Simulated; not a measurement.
# CdCl2: a listed cell, distorted in several ways, part 2 of 2

How do energy, forces, pressure and gap of CdCl2 change under random distortions, further strains and shifts, swapped elements, distortions that keep the symmetry? Each case is one self-consistent run.

DFT PBEsol, scalar-relativistic, plane waves, PAW.

## (6) A random distortion, cell strained

Against the listed cell: strain xx, yy, zz, yz, xz, xy = +1.3, -1.9, -3.4, +3.0, +1.4, -1.1 %; atoms moved by 0.03 Å root mean square, at most 0.04 Å.

The input, input.yaml:

```yaml
crystal:
  lattice:
    - [2.0231080419, 1.245033566, 5.6811566954]
    - [-1.8806738406, 1.2869976991, 5.625975209]
    - [0.107559106, -2.0083022693, 5.553450235]
  atoms:
    - { symbol: Cd, position: [0.0025379405, -0.0012301059, -0.0031981252] }
    - { symbol: Cl, position: [0.7398909766, 0.7571637843, 0.75590784] }
    - { symbol: Cl, position: [0.2575746034, 0.244064652, 0.2472867159] }
basis:
  ecutwfc: 420
kpoints:
  mp_grid: { grid: [9, 9, 9] }
hamiltonian:
  xc: pbesol
scf:
  occupations: { method: gaussian, width: 0.02 }
output:
  forces: true
  stress: true
  eigenvalues: true
  write_density: true
  write_potential: true
  elf: true
  volumetric_format: npy
```

Started as:

```bash
> dft run input.yaml --threads 1 --pin off --max-ram 1331MiB --backend cpu --events-out ev --progress --plain --runs-dir out
```

What it wrote:

```text
Warning: RAYON_NUM_THREADS=1 ignored (pool sized by the plan → 1); use --threads N
basis.fft_grid_basis auto: the FFT boxes are laid along the combinations [[1, -1, 0], [0, 1, 0], [-1, 0, 1]] of the cell's own vectors, 3.904, 6.070 and 3.778 Å long. The dense box has 27×45×27 points. Along the cell's own vectors, as sized, it would have 45×45×40, 2.47 times as many. basis.fft_grid_basis: typed keeps the cell's own vectors: state it where this run's energies or levels are differenced outside the engine with another run's, or held beside a run that keeps those vectors. Those combinations have planes normal to reciprocal vector 3, as the cell's own vectors have. Each planar average written beside output.write_density, output.write_potential has a row for each plane of the box: 27. The volumetric files lie along those combinations, not along the cell's own vectors: a cube or XSF file states them, and fields.json those of NumPy files.
Engine: dft, aarch64-unknown-linux-gnu
Pseudopotentials: kind: paw
Pseudopotential: Cd, paw, valence charge 20, recommended cutoff 420 eV (normal), Cd.paw
Pseudopotential: Cl, paw, valence charge 7, recommended cutoff 420 eV (normal), Cl.paw
Functional definition: PBEsol
  exchange = pbesol_x
  correlation = pbesol_c
Crystal: 3 atoms, lattice volume = 71.746 Å³
Basis set: ecut = 420 eV, 1403 PW (Γ), FFT grids on a1−a2, a2, −a1+a3, exchange–correlation on 54×90×54 points (8 copies of the dense FFT grid, shifted against one another)
Bands: 21, of which v1, the nominal top of the filled ones, is band 17 counted from 1 (16 counted from 0)
Symmetry: 1 space group operations
Space group: P1 (ITA 1), of the structure as read, at distance tolerance 4.2e-5 Å
k-points: 365 of 729 (time reversal used)
Non-local potential: Cd, projectors of the file, l = 0: 3, l = 1: 2, l = 2: 2, l = 3: 1
Non-local potential: Cl, projectors of the file, l = 0: 2, l = 1: 2, l = 2: 2
PAW form: soft (Blöchl's): semilocal exchange-correlation on the pseudo side does not see the compensation charge
PAW frozen core: Cd, regenerated for the run's functional, and the local potential with it (the file was generated under x = pbe(κ = 0.804, μ = 0.2195149727645171), c = pbe(β = 0.06672455060314922))
PAW frozen core: Cl, regenerated for the run's functional, and the local potential with it (the file was generated under x = pbe(κ = 0.804, μ = 0.2195149727645171), c = pbe(β = 0.06672455060314922))
PAW one-centre angular grid: Cd, 590 points (default); XC on 64 Gauss nodes
PAW one-centre angular grid: Cl, 110 points (default); XC on 64 Gauss nodes
Initial density: superposition of atomic densities (neutral atoms: chi_scale 0, normalization atom), corrected by the library's trained network
Initial wavefunctions: pseudopotential atomic-orbital guess
Functional: x = pbesol(κ = 0.804, μ = 0.12345679012345678), c = pbesol(β = 0.046)
SCF iter   1: F=—  HF=-10308.900114 eV  |F-HF|=—  |Δ(HF+E_count)|=         —  Δρ=5.31e-3  dr2=2.50e-2  ethr=1.77e-3  ⟨swp⟩=6.1  Hψ=35291  notcnv=0
preconditioner: auto → Resta (q_TF=auto, 2.409 Å⁻¹)  ε∞=4.1  [insulator: Δε(μ)=3.116 eV  Ē_g=12.633 eV  σ=0.020 eV  W_gap=1.00  n_scr=20 (ndim 8)  ℏωp=22.4 eV  f_vac=0.103  D(μ)=0.00/eV (n_scr^D=0)  ε∞_Penn≈4.1]
SCF iter   2: F=—  HF=-10308.893655 eV  |F-HF|=—  |Δ(HF+E_count)|=   6.46e-3  Δρ=2.03e-3  dr2=3.87e-3  ethr=7.36e-5  ⟨swp⟩=2.8  Hψ=16168  notcnv=0
SCF iter   3: F=—  HF=-10308.892740 eV  |F-HF|=—  |Δ(HF+E_count)|=   9.15e-4  Δρ=4.92e-4  dr2=1.22e-4  ethr=1.14e-5  ⟨swp⟩=2.0  Hψ=11585  notcnv=0
SCF iter   4: F=—  HF=-10308.892783 eV  |F-HF|=—  |Δ(HF+E_count)|=   4.21e-5  Δρ=1.75e-4  dr2=2.03e-5  ethr=3.59e-7  ⟨swp⟩=2.6  Hψ=12682  notcnv=0
SCF iter   5: F=—  HF=-10308.892776 eV  |F-HF|=—  |Δ(HF+E_count)|=   6.35e-6  Δρ=3.80e-5  dr2=1.11e-6  ethr=5.96e-8  ⟨swp⟩=2.0  Hψ=11650  notcnv=0
SCF iter   6: F=—  HF=-10308.892778 eV  |F-HF|=—  |Δ(HF+E_count)|=   1.96e-6  Δρ=9.51e-6  dr2=1.07e-7  ethr=2.94e-10  ⟨swp⟩=10.4  Hψ=56856  notcnv=0
SCF iter   7: F=-10308.892778 eV  HF=-10308.892778 eV  |F-HF|=5.06e-9  |Δ(HF+E_count)|=   6.64e-8  Δρ=2.31e-6  dr2=6.08e-9  ethr=2.94e-10  ⟨swp⟩=8.8  Hψ=47293  notcnv=0
SCF 1 converged in 7 iterations: F = -10308.892778 eV  dr2 = 6.08e-9
SCF converged after 7 iterations
Free energy (F): -10308.892778 eV
Harris-Foulkes:  -10308.892778 eV  (|F-HF|=5.06e-9)
Internal energy: -10308.892778 eV  (E = F + TS)
E sigma→0 (E₀):  -10308.892778 eV
Fermi energy:    6.133490 eV
--- Per-component energies (eV) ---
  E_band       = -553.531928
  E_kinetic    = 826.020866
  E_local      = -4854.204641  (includes V_loc(G=0)·N_el)
  E_nonlocal   = 96.558087
  E_hartree    = 2188.613745
  E_xc         = -386.223014
  E_vxc        = -462.227094  (∫ρ·V_xc dr)
  E_paw        = -5299.135811  (= ΣΔE_a)
  E_vpaw       = -536.910931  (= ΣTr[D̂ρ^β])
  E_aug_tail   = 0.000200  (compensation charges beyond the density's cutoff)
  E_ewald      = -2881.021034
  E_core_change = 0.498824  (= ΣΔE_core)
  E_smearing   = -0.000000  (= −TS)
  E_closure    = -0.000000  (closes the sum)
  Σ components = -10308.892778   (vs F -10308.892778, Δ=0.00e0)
--- Forces (eV/Å), atoms counted from 1 ---
  atom   1  Cd    -0.02312019    -0.09493157     0.11938976
  atom   2  Cl     0.01997390    -0.11157151    -0.13451059
  atom   3  Cl     0.00314720     0.20650491     0.01512286
  max |Σ_I F_I| component: 2.04e-6 eV/Å
--- Stress (GPa, compression-positive) ---
       -0.370891       0.468104      -0.330843
        0.468104       0.934515      -1.240065
       -0.330843      -1.240066       1.109422
  P = ⅓ Tr σ = 0.5577 GPa (5.577 kbar)
--- Band table (eV; the first three rows and the last of 365) ---
  k-point 0: bands = ["-95.7174", "-56.8425", "-56.8356", "-56.8200", "-9.5733", "-8.6918", "-2.3080", "-2.2255", "-2.0923", "-1.7934", "-1.7827", "1.1924", "3.5141", "3.7445", "3.9657", "4.2008", "4.2358", "7.7232", "10.2220", "12.8162", "13.4973"]
  k-point 1: bands = ["-95.7173", "-56.8426", "-56.8356", "-56.8201", "-9.5069", "-8.7067", "-2.2489", "-2.1910", "-2.0515", "-1.8058", "-1.7965", "1.2204", "3.1225", "3.6241", "3.8206", "3.9392", "4.2930", "8.2138", "10.6234", "12.8034", "13.0785"]
  k-point 2: bands = ["-95.7173", "-56.8426", "-56.8358", "-56.8204", "-9.3312", "-8.7429", "-2.1230", "-2.1116", "-1.9379", "-1.8476", "-1.8024", "1.2675", "2.4354", "3.1384", "3.3318", "3.8944", "4.1947", "9.0554", "11.2832", "12.4952", "13.6042"]
  k-point 364: bands = ["-95.7173", "-56.8425", "-56.8368", "-56.8204", "-8.9921", "-8.8079", "-2.1900", "-2.0904", "-1.8507", "-1.6747", "-1.6204", "1.0370", "1.7135", "2.6478", "2.8992", "3.6251", "4.0097", "9.2816", "11.4938", "13.3415", "14.1237"]
```

Run time: 98 s. Hardware: 1 thread of an Arm CPU, shared host; peak memory 0.71 GiB.

Density in a lattice plane of the grid's cell (edges 6.07 and 3.78 Å, at 0.496 of the third edge), which holds Cl.

Ten even steps from '0' (0.02 e/Å³) to '9' (1.72 e/Å³):
```
001358986310000001110000
012599689620000000000000
012695049721000000000000
012598799520000000000000
001358875210000000110000
000123332100000112332100
000001100000001257885310
000000000000002599789521
000000000000012794059631
000000000000002698689521
000001110000001368985310
000123332100000123432100
```
Columns run along the first of these edges and rows up along the second, over one cell in 24 and 12 even steps from the bottom left corner. Atoms in the plane (fractional): Cl at (0.25, 0.76), Cl at (0.75, 0.25).

ELF in the same plane.

Ten even steps from '0' (0.01) to '9' (0.89):
```
036899999984001466654210
148997679997200011111000
158985259997300000000000
148997689996200001111000
036899999984000245654210
013688998741004788988631
001245654200038999999863
100011110000269998679984
100000000000379995258985
100011111000279997679984
001245666410048999999862
013689999851015899998631
```
Columns run along the first of these edges and rows up along the second, over one cell in 24 and 12 even steps from the bottom left corner. Atoms in the plane (fractional): Cl at (0.25, 0.76), Cl at (0.75, 0.25).

Both are smooth fields of the valence electrons: close to the nuclei they are not physical.

The highest ELF values outside the cores: 0.90 in the shell around Cl, 0.8 Å from Cl.

## (7) A change within the space group

The change: strain xx, yy, zz, yz, xz, xy = +3.7, +3.7, -2.3, +0.0, +0.0, +0.0 %; atoms moved by 0.25 Å root mean square, at most 0.31 Å.

The input, input.yaml:

```yaml
crystal:
  lattice:
    - [1.9972461154, 1.1531105824, 5.683041526]
    - [-1.9972461154, 1.1531105824, 5.683041526]
    - [0.0, -2.3062211648, 5.683041526]
  atoms:
    - { symbol: Cd, position: [0.0, 0.0, 0.0] }
    - { symbol: Cl, position: [0.7675388161, 0.7675388161, 0.7675388161] }
    - { symbol: Cl, position: [0.2324611839, 0.2324611839, 0.2324611839] }
basis:
  ecutwfc: 420
kpoints:
  mp_grid: { grid: [9, 9, 9] }
hamiltonian:
  xc: pbesol
scf:
  occupations: { method: gaussian, width: 0.02 }
output:
  forces: true
  stress: true
  eigenvalues: true
  populations: true
```

Started as:

```bash
> dft run input.yaml --threads 1 --pin off --max-ram 1331MiB --backend cpu --events-out ev --progress --plain --runs-dir out
```

What it wrote, cut to the lines that bear on the results:

```text
Warning: RAYON_NUM_THREADS=1 ignored (pool sized by the plan → 1); use --threads N
[...]
[... 4 set-up lines as earlier in the session ...]
[...]
Crystal: 3 atoms, lattice volume = 78.530 Å³
Basis set: ecut = 420 eV, 1561 PW (Γ), FFT grids on a1−a3, a2−a3, a3, exchange–correlation on 54×54×90 points (8 copies of the dense FFT grid, shifted against one another)
Bands: 21, of which v1, the nominal top of the filled ones, is band 17 counted from 1 (16 counted from 0)
[... 1 set-up line as earlier in the session ...]
Space group: R-3m (ITA 166), of the structure as read, at distance tolerance 4.3e-5 Å
k-points: 85 of 729
[...]
SCF converged after 7 iterations
Free energy (F): -10308.096813 eV
[...]
E sigma→0 (E₀):  -10308.096813 eV
Fermi energy:    4.546122 eV
[...]
--- Forces (eV/Å), atoms counted from 1 ---
  atom   1  Cd     0.00000000    -0.00000000    -0.00000000
  atom   2  Cl    -0.00000000    -0.00000000    -1.92895142
  atom   3  Cl     0.00000000     0.00000000     1.92895142
[...]
--- Stress (GPa, compression-positive) ---
       -6.580152       0.000000       0.000000
        0.000000      -6.580152      -0.000000
        0.000000      -0.000000      -8.467467
  P = ⅓ Tr σ = -7.2093 GPa (-72.093 kbar)
--- Band table (eV; the first three rows and the last of 85) ---
  k-point 0: bands = ["-97.0412", "-58.1542", "-58.1542", "-58.1326", "-9.9744", "-9.1226", "-3.1707", "-3.1707", "-3.1209", "-2.9986", "-2.9986", "0.3078", "2.9028", "2.9028", "3.1875", "3.1875", "3.2713", "5.4900", "9.5508", "12.0014", "12.0014"]
[...]
--- Löwdin populations: 3 sites ---
  site symbol       q [e]
     0     Cd     18.7440
     1     Cl      7.5302
     2     Cl      7.5302
  spilling = 0.005752 (of n_electrons = 34.000000)
```

Run time: 11 s. Hardware: 1 thread of an Arm CPU, shared host; peak memory 0.38 GiB.

Site by site:

```tsv
atom	Löwdin electrons
Cd1	18.74
Cl2	7.53
Cl3	7.53
```

The Löwdin counts miss 0.20 of the 34 electrons, which the atomic orbitals do not span, so they are no charges.

## (8) Summary of results

This closing draws on all 2 parts.

| step | case | energy (meV/atom) | pressure (GPa) | largest force (eV/Å) | gap on the mesh (eV) |
| --- | --- | --- | --- | --- | --- |
| 2 | a distortion of lower symmetry | +0.0 | -2.4 | 0.78 | 3.11 |
| 4 | substitution of an element, cell strained: Cl → I | n/a | -3.9 | 0.74 | 1.54 |
| 6 | a random distortion, cell strained | -44.5 | 0.6 | 0.21 | 3.18 |
| 7 | a change within the space group | +220.8 | -7.2 | 1.93 | 1.89 |

Energies are counted from step 2, with the smearing taken to zero. Other atoms or functionals have another zero of energy (n/a). 

Among the distorted cells of the listed formula and level the largest force, 1.93 eV/Å, comes in step 7, shared by 2 atoms. Among the distorted cells of the listed formula and level the gap runs from 1.89 eV to 3.18 eV. Spin-orbit coupling is left out, which matters for the bands of I.

The gaps are Kohn-Sham values of a semilocal functional, not quasiparticle or optical gaps. Such gaps usually fall short of the measured ones; spin-orbit coupling, left out here, narrows gaps with I, so the two errors partly cancel.
